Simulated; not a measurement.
A plane-wave DFT run (scalar-relativistic PAW potentials unless the input names others): input and command.

```yaml
crystal:
  lattice:
    - [2.5463433868, 1.4701320398, 4.4589890025]
    - [-2.5463433868, 1.4701320398, 4.4589890025]
    - [0.0, -2.9402640796, 4.4589890025]
  atoms:
    - { symbol: Li, position: [0.7178774772, 0.7178774772, 0.7178774772] }
    - { symbol: Li, position: [0.2178715023, 0.2178715023, 0.2178715023] }
    - { symbol: Os, position: [0.4993341056, 0.4993341056, 0.4993341056], spin: -0.77 }
    - { symbol: Os, position: [0.9993332939, 0.9993332939, 0.9993332939], spin: 0.77 }
    - { symbol: O, position: [0.3777692941, 0.1223036768, 0.7549199641] }
    - { symbol: O, position: [0.7549199641, 0.3777692941, 0.1223036768] }
    - { symbol: O, position: [0.1223036768, 0.7549199641, 0.3777692941] }
    - { symbol: O, position: [0.2549192232, 0.6223036888, 0.877769774] }
    - { symbol: O, position: [0.877769774, 0.2549192232, 0.6223036888] }
    - { symbol: O, position: [0.6223036888, 0.877769774, 0.2549192232] }
basis:
  ecutwfc: "20 eV"
kpoints:
  mp_grid: { grid: [9, 9, 9] }
hamiltonian:
  xc: pbe
scf:
  occupations: { method: gaussian, width: 0.1 }
  max_iter: 60
output:
  forces: true
  eigenvalues: true
  stress: true
magnetization:
  spin_polarized: true
```

```bash
dft run input.yaml --threads 2 --pin off --max-ram 5120MiB --backend cpu --events-out ev --progress --plain --runs-dir out
```

**Question.** Will this input run?

**Answer.** The program refuses it, because of a cutoff far too low (basis.ecutwfc: 420 → "20 eV"). With the sound run's settings it is accepted.

Abridged log:
```
Error: inconsistent input (basis.ecutwfc, kpoints): the smallest per-k basis holds n_pw = 15 plane waves (k-point 0, counted from 0 among those solved) but the deck needs at least 38 band(s) per channel, and no run solves more bands than the smallest per-k basis has plane waves; raise basis.ecutwfc until the smallest per-k basis, which caps the automatic band count, holds at least 38 plane waves
```